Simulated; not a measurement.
Structure: TlCl3 (C2/m) from a database of computed structures, at its r2SCAN+rVV10 minimum. Space group C2/m (No. 12), monoclinic; a = 6.577 Å, b = 11.379 Å, c = 6.293 Å, β = 110.0° in the conventional setting, 27.67 Å³ an atom. Around Tl lie 6 Cl at 2.61 Å; around Cl lie 2 Tl at 2.61 Å.

```cif
data_structure
_symmetry_space_group_name_H-M 'C2/m'
_symmetry_Int_Tables_number 12
_cell_length_a 6.5775
_cell_length_b 11.3785
_cell_length_c 6.2933
_cell_angle_alpha 90.000
_cell_angle_beta 109.976
_cell_angle_gamma 90.000
_cell_volume 442.67
loop_
_atom_site_label
_atom_site_type_symbol
_atom_site_symmetry_multiplicity
_atom_site_Wyckoff_symbol
_atom_site_fract_x
_atom_site_fract_y
_atom_site_fract_z
_atom_site_occupancy
Tl1 Tl 4 g 0.50000 0.66644 0.00000 1
Cl1 Cl 8 j 0.75463 0.82676 0.24916 1
Cl2 Cl 4 i 0.23273 0.00000 0.25330 1
```

3 runs of a PAW code on this cell differ in the functional (and in the settings that go with it). Levels are in eV from each run's valence top; v1 is the last filled band, c1 the first empty one.

Run A, mean stress +0.8 GPa (compression positive):
```tsv
point	v5	v3	v1	c1	c2	c3
Γ	-0.30	-0.19	-0.04	2.56	3.25	6.98
Y	-0.45	-0.02	-0.01	2.91	3.29	7.25
M	-0.38	-0.34	-0.27	3.13	3.15	7.95
```

Run B, mean stress +0.3 GPa (compression positive):
```tsv
point	v5	v3	v1	c1	c2	c3
Γ	-0.33	-0.20	-0.09	4.02	4.86	8.39
Y	-0.50	-0.07	0.00	4.48	4.87	8.66
M	-0.52	-0.39	-0.21	4.73	4.73	9.43
```

Run C, mean stress +0.4 GPa (compression positive):
```tsv
point	v5	v3	v1	c1	c2	c3
Γ	-0.33	-0.20	-0.09	3.30	4.11	7.66
Y	-0.49	-0.06	0.00	3.74	4.13	7.92
M	-0.51	-0.38	-0.21	3.98	3.98	8.68
```

Task: Match the runs to r2SCAN, HSE06, PBE0.

Result: A is r2SCAN, B is PBE0, C is HSE06. In order of the gap: r2SCAN 2.56, HSE06 3.30, PBE0 4.02 eV.

The values are computed, spin-unpolarised, and not measurements.

Spin-orbit coupling is left out; in compounds of Pb, Bi, Tl or Hg it can lower a gap by up to about 1 eV, split its edges or invert the bands.

The stress of a hybrid is loosely converged in these runs.

The meshes of the hybrids are coarse, so their gaps aren't converged to the digits shown.

Time and hardware: 6 timed runs behind this (inputs of 8 atoms) took 7.5 s to 2.8 min of wall time each (median 40 s), on 4 threads of Arm Neoverse V2. Of these: PBE band structure, 7.5 s; r2SCAN single point, 14 s; r2SCAN+rVV10 relaxation, 64 s; HSE06 single point, 2.8 min; PBE0 single point, 2.8 min. Launch command: `dft run input.yaml --threads 4 --pin off --max-ram 5529MiB --backend cpu --events-out ev --progress --plain --runs-dir out`. The times give a sense of scale, and aren't a controlled comparison. The hosts were shared with other jobs. The program was a development build.
